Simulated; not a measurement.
## Ba$_{2}$CaOsO$_{6}$: pressure against volume

Ba$_{2}$CaOsO$_{6}$, Fm-3m, a = 8.426 Å. The structure is a COD entry; whether it is the stable form wasn't checked. The program: PBE, PAW, 420 eV, Γ-centred 8×8×8 mesh on 10 atoms, Gaussian smearing 0.10 eV; collinear spin, largest moment 0.8 μB. Shape and atoms are relaxed at each volume; pressure is positive in compression.

| V (Å³/atom) | P (GPa) |
| --- | --- |
| 13.162 | 19.16 |
| 13.610 | 13.07 |
| 14.059 | ? |
| 14.508 | 3.64 |
| 14.956 | 0.01 |
| 15.405 | -3.04 |
| 15.854 | -5.61 |
| 16.452 | -8.39 |

Question: Take V0 = 14.956 Å³/atom, count pressures from its P0 = 0.01 GPa, fit the third-order Birch–Murnaghan form to the other rows, and predict the missing pressure.

Answer: With the Eulerian strain f = ½[(V0/V)^(2/3) − 1] and y = (P − P0)/[3f(1 + 2f)^(5/2)], the form is the line y = B0 + 1.5 B0 (B0′ − 4) f. Rows (f, y): 0.04446, 116.0; 0.03245, 114.6; 0.01024, 112.3; -0.00976, 109.4; -0.01906, 108.3; -0.03079, 106.6. Means f = 0.004590, y = 111.20; Σ(Δf)² = 0.004415, ΣΔfΔy = 0.5495; the slope is their ratio. y = 110.6 + 124.5 f GPa, so B0 = 110.6 GPa and B0′ = 4 + 2 × (124.5)/(3 × 110.6) = 4.75. At V = 14.059, f = 0.02105, y = 113.22 and P = 7.94 GPa. The run gave 7.95 GPa, so the fit is 0.01 GPa too low, within the rms miss on the fitted rows (0.01 GPa). Note that the largest moment runs from 0.66 to 0.87 μB along the series.

The largest moment runs from 0.66 to 0.87 μB along the series, so B0 and B0′ hold the change of the moment too.

Spin–orbit coupling is left out, which can shift energies with elements as heavy as these.

Cost: 8 runs of about 16 core-minutes in all, on Arm Neoverse V2 (shared hosts).